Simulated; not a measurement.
**Si3NiP4: the band gap up the ladder of functionals**

The task here is to estimate one member of a computed series from the others.

Program: an electronic-structure code. PAW datasets, plane waves. Calculated at 0 K for a non-magnetic cell.

### The system as given

The cell was relaxed beforehand with r2SCAN.

It is tetragonal, I-42m (No. 121); conventional cell a = 5.170 Å, c = 10.368 Å, 17.32 Å³ an atom. Around Si lie 4 P at 2.28 Å; around Si lie 4 P at 2.26 Å; around Ni lie 4 P at 2.15 Å; around P lie 1 Ni at 2.15 Å and 3 Si at 2.26–2.28 Å.

As a file:

```
CELL_PARAMETERS angstrom
-2.58478 2.58478 5.18403
2.58478 -2.58478 5.18403
2.58478 2.58478 -5.18403
ATOMIC_POSITIONS crystal
Si 0.25000 0.75000 0.50000
Si 0.50000 0.50000 0.00000
Si 0.75000 0.25000 0.50000
Ni 0.00000 0.00000 0.00000
P 0.64024 0.64024 0.51760
P 0.12264 0.12264 0.48240
P 0.87736 0.35976 0.00000
P 0.35976 0.87736 0.00000
```

The first run:

input.yaml reads:

```yaml
crystal:
  lattice:
    - [-2.5847837736, 2.5847837736, 5.1840273279]
    - [2.5847837736, -2.5847837736, 5.1840273279]
    - [2.5847837736, 2.5847837736, -5.1840273279]
  atoms:
    - { symbol: Si, position: [0.25, 0.75, 0.5] }
    - { symbol: Si, position: [0.5, 0.5, 0.0] }
    - { symbol: Si, position: [0.75, 0.25, 0.5] }
    - { symbol: Ni, position: [0.0, 0.0, 0.0] }
    - { symbol: P, position: [0.6402366712, 0.6402366712, 0.5176016578] }
    - { symbol: P, position: [0.1226350134, 0.1226350134, 0.4823983422] }
    - { symbol: P, position: [0.8773649866, 0.3597633288, 0.0] }
    - { symbol: P, position: [0.3597633288, 0.8773649866, 0.0] }
kpoints:
  mp_grid: { grid: [8, 8, 8] }
  band_path:
    path:
      - [[0.0, 0.0, 0.0], [1.505334536812e-18, -1.505334536812e-18, 0.5], [0.25, 0.25, 0.25], [2.114652243467e-18, 0.5, -2.114652243467e-18], [0.0, 0.0, 0.0], [0.5, 0.5, -0.5], [0.3121518244033, 0.6878481755967, -0.3121518244033]]
      - [[-0.3121518244033, 0.3121518244033, 0.3121518244033], [0.0, 0.0, 0.0]]
      - [[1.505334536812e-18, -1.505334536812e-18, 0.5], [-0.1243036488066, 0.1243036488066, 0.5]]
      - [[0.5, 0.5, -0.1243036488066], [0.5, 0.5, -0.5]]
    npoints: 10
hamiltonian:
  xc: pbe
scf:
  occupations: { method: fermi_dirac, width: 0.02 }
  n_extra_bands: 6
output:
  forces: true
  stress: true
  eigenvalues: true
```

On the command line:

```console
$ dft run input.yaml --threads 4 --pin off --max-ram 5529MiB --backend cpu --events-out ev --progress --plain --runs-dir out
```

Among the steps run: PBE band path; Single point with r2SCAN; HSE06; PBE0.

One table of the session follows, with a row left open; its other results are not shown here.

```
 level  gap (eV)
   PBE      0.31
r2SCAN      0.44
 HSE06         ?
  PBE0      1.56
```

Q: Estimate the row for HSE06 from the others.

**Answer.** gap (eV): 0.91. In the column «gap (eV)» it lies between r2SCAN (0.44) and PBE0 (1.56).

Meshes: PBE 8×8×8, r2SCAN 8×8×8, HSE06 4×4×4, PBE0 4×4×4

What this shows: The gap runs from 0.31 eV (PBE) to 1.56 eV (PBE0). Against HSE06, PBE is short by 0.60 eV, at 35 % of it, and r2SCAN 49 %. PBE0 lies 0.66 eV above HSE06, which differs from it by screening the long-range exchange.

To keep in mind: Warnings in the runs' records: stress exchange threshold loose, stress scf threshold loose.

Wall time of the runs with 8 atoms in the input: PBE band structure, 3.9 s; r2SCAN single point, 6.2 s; PBE0 single point, 54 s; HSE06 single point, 56 s. They ran on 4 threads of AMD EPYC 9R45 (Zen 5). This isn't a like-for-like benchmark. The hosts were shared with other jobs. The program was a development build.
